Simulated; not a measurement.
One input on several machines: G0W0 on PBE, CdTe (P6_3mc)

All times were clocked for whole runs of the program, start-up included, one run at a time with no other job on the machine: an Arm Neoverse N1 node (56 of its 64 cores, memory capped at 64 GiB); a node with four NVIDIA GB300 Max-Q cards and 144 Grace (Neoverse V2) cores; a node with four NVIDIA GB200 cards and 144 Grace (Neoverse V2) cores; a node with eight NVIDIA H100 80GB cards and 96 AMD EPYC 7R13 cores; an Intel Xeon 6975P-C node (Granite Rapids, 96 cores, 192 hardware threads, 360 GiB). Times and memory are rounded to two significant figures, and ratios are formed from the unrounded values. A row is a single run, so small differences between rows aren't established. System services beside the runs took up to 5 cores (rounded up). Runs with a thread on every core shared the cores with them. Precision is the program's default, which can work at lower precision in parts of a run. Card memory is the largest of readings taken every 0.4 s, so short peaks can be missed, and it isn't given for runs under about 3 s. It shows what a run took, which needn't be the least that it can run in: the program holds more work at once where threads and free memory allow.

Commands are shown without the flags for output files and display.

* atoms: 4
* valence electrons: 72
* cell volume: 141.3 Å³
* cutoff (chosen by the program): 420 eV
* k mesh: 2×2×1
* k points solved: 2
* symmetry operations used (translations within a supercell counted): 12
* plane waves at Γ: 2779
* dense FFT grid: 32×32×54
* bands at the start: 44
* spin: none
* first density: atoms corrected by the program's trained network

The input file:

```yaml
crystal:
  lattice:
    - [4.633267, 0.000000, 0.000000]
    - [-2.316634, 4.012527, 0.000000]
    - [0.000000, 0.000000, 7.602432]
  atoms:
    - { symbol: Cd, position: [0.333333, 0.666667, 0.000365] }
    - { symbol: Cd, position: [0.666667, 0.333333, 0.500365] }
    - { symbol: Te, position: [0.333333, 0.666667, 0.374635] }
    - { symbol: Te, position: [0.666667, 0.333333, 0.874635] }
kpoints:
  mp_grid: { grid: [2, 2, 1] }
hamiltonian:
  xc: pbe
scf:
  occupations: { method: fixed }
gw: { n_empty_bands: 1047, ecut_chi: 220, qp_bands: [v2, c2], qp_kpoints: band_edges, screening: { model: contour_deformation } }
```

```csv
machine share,command,wall time,SCF clock,outside it,CPU time,SCF iterations,threads,the cards share,host memory (GiB),fullest card (GiB),remarks
1 × GB200,dft run input.yaml --backend cuda --devices 1,3.5 s,2.1 s,1.4 s,95 s,8,144,,2.1,5.1,
1 × GB300,dft run input.yaml --backend cuda --devices 1,5.0 s,3.5 s,1.5 s,100 s,8,144,,2.3,5.1,
1 × H100,dft run input.yaml --backend cuda --devices 1,4.2 s,2.3 s,1.9 s,38 s,8,96,,2.0,3.7,
2 × GB200 (the program's choice),dft run input.yaml --backend cuda --devices 4,4.3 s,1.9 s,2.4 s,91 s,8,2×72,k points,2.6,3.6,
2 × GB300 (the program's choice),dft run input.yaml --backend cuda --devices 4,5.2 s,2.9 s,2.3 s,91 s,8,2×72,k points,2.7,3.6,
"96 threads, EPYC 7R13",dft run input.yaml --backend cpu,14 s,14 s,0.34 s,14 min,8,96,,2.0,,
"96 threads, Xeon 6975P-C",dft run input.yaml --backend cpu,21 s,21 s,0.31 s,8.7 min,8,96,,2.1,,workers unbound
```

The SCF clock is the program's own. It runs from the start of the first SCF loop to the final result and holds forces, stress, later SCFs and response steps. Outside it lie start-up, exit and the set-up ahead of the first loop, which depends on the cell and the method.

SCF iterations are those that the program logged, summed over all steps and exchange cycles of a run; an SCF made in search of a lower state can go uncounted; response, GW and RPA loops aren't counted. The k points are those of the first SCF; band paths, strained cells and response steps solve further ones. The cost of G0W0 and RPA follows the typed screening cutoff, the k mesh and, for G0W0, the empty bands and states asked. These weren't tested for convergence, so a converged result can cost much more.

«workers unbound»: the program didn't bind its workers to cores in this run. Threads written as a×b are a pools of b host workers, as the log lists them; the log's own count of threads can differ.

The machines don't compute alike at the default precision: the logs show emulated matrix products on GB200 and GB300, and some doubles held as pairs of floats on GB300.

The runs on cards also kept host threads busy (see the CPU time), so differences between cards can come from their hosts too.

Among these rows the slowest by wall time (96 threads, Xeon 6975P-C) takes 6.1 times as long as the fastest (1 × GB200). Up to 56 % of a wall time lies outside the SCF clock (2 × GB200 (the program's choice)), so the wall times show the speed at the clocked work only in part. On the SCF clock alone the slowest (96 threads, Xeon 6975P-C) takes 11 times as long as the fastest (2 × GB200 (the program's choice)). The fastest takes under 2 s, so this ratio is rough.

The gap on the SCF clock between 1 × GB300 and 1 × GB200 (3.5 s against 2.1 s) wasn't traced.

The gap on the SCF clock between 2 × GB300 (the program's choice) and 2 × GB200 (the program's choice) (2.9 s against 1.9 s) wasn't traced.

How long does the same input take on 56 threads, Neoverse N1 (taskset -c 8-63 dft run input.yaml --threads 56 --backend cpu --max-ram 64GiB)?

27 s, in 8 SCF iterations, 1.3 times the time on 96 threads, Xeon 6975P-C; peak host memory 1.8 GiB.
